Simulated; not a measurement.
# CdAg: one input, then a changed one

The cell is COD entry 9008796, as deposited and not checked against the literature; nothing was relaxed.

First run: DFT, PBE, all-electron PAW with datasets made for the crystal, scalar-relativistic.

Command: `dft run input.yaml --threads 1 --pin off --max-ram 2048MiB --backend cpu --events-out ev --progress --plain --runs-dir out` The run took 9.8 s on 1 thread of Arm Neoverse V1, with other jobs on the host, peak memory 0.53 GiB.

```yaml
crystal:
  lattice:
    - [3.33, 0.0, 0.0]
    - [0.0, 3.33, 0.0]
    - [0.0, 0.0, 3.33]
  atoms:
    - { symbol: Cd, position: [0.5, 0.5, 0.5] }
    - { symbol: Ag, position: [0.0, 0.0, 0.0] }
kpoints:
  mp_grid: { grid: [12, 12, 12] }
scf:
  occupations: { method: fermi_dirac, width: 0.05 }
hamiltonian:
  xc: pbe
  pseudopotentials: { kind: all_electron, datasets: crystal, nuclear_model: point }
output:
  forces: true
  stress: true
  eigenvalues: true
  efg: { contact_densities: true }
```

Result: converged; pressure 4.41 GPa; 8 SCF iterations.

The input is then changed:

```diff
@@ -10,7 +10,8 @@
   mp_grid: { grid: [12, 12, 12] }
 scf:
-  occupations: { method: fermi_dirac, width: 0.05 }
+  occupations: { method: tetrahedron_uncorrected }
+  algorithm: density_mixing
 hamiltonian:
-  xc: pbe
+  xc: pbesol
   pseudopotentials: { kind: all_electron, datasets: crystal, nuclear_model: point }
 output:
```

Question: Predict the outcome of the changed run.

Answer: It converged; pressure -1.57 GPa; 8 SCF iterations.
